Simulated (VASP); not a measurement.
Set up this calculation in VASP 6.6.1, as the native input.

```
Task                   : single point
Functional             : PBE
Potentials or basis    : VASP PAW PBE potentials, release 64 (Nb_sv, H)
Cutoff                 : 520 eV
k mesh                 : 16 × 16 × 16
Occupations            : gaussian, width 0.1 eV
Spin                   : no spin polarisation
Dipole correction      : no
Further INCAR settings : ALGO = Fast; EDIFF = 1e-07; NBANDS = 14
```

The structure of NbH2 lies in POSCAR:

```
NbH2
1.0
    0.0000000000      2.2799277583      2.2799277583
    2.2799277583      0.0000000000      2.2799277583
    2.2799277583      2.2799277583      0.0000000000
Nb H
1 2
Direct
    0.0000000000      0.0000000000      0.0000000000
    0.2500000000      0.2500000000      0.2500000000
    0.7500000000      0.7500000000      0.7500000000
```

These files were run (other wordings do the same):

INCAR

```
SYSTEM = NbH2
  PREC = Accurate
  ENCUT = 520
  EDIFF = 1E-7
  ISMEAR = 0
  SIGMA = 0.1
  LREAL = .FALSE.
  LASPH = .TRUE.
  NELM = 100
  ALGO = Fast
  ISIF = 2
  LWAVE = .FALSE.
  LCHARG = .TRUE.
  GGA = PE
  LELF = .TRUE.
  LVHAR = .TRUE.
  NBANDS = 14
```

KPOINTS

```
regular mesh
0
G
  16 16 16
  0 0 0
```

Potentials or basis: VASP PAW PBE potentials, release 64 (Nb_sv, H).

Launch:

```bash
$ cat potpaw_PBE.64/Nb_sv/POTCAR potpaw_PBE.64/H/POTCAR > POTCAR
$ mpirun -np 1 vasp_std > vasp.out
```

It gave:

- Pressure: -0.5 GPa
- Band gap on the k mesh: none (metal or under the smearing width)

It took 36 s on 1 thread of AMD EPYC 9R45 96-Core Processor (Zen 5), with other jobs on the host, peak memory 0.14 GiB.
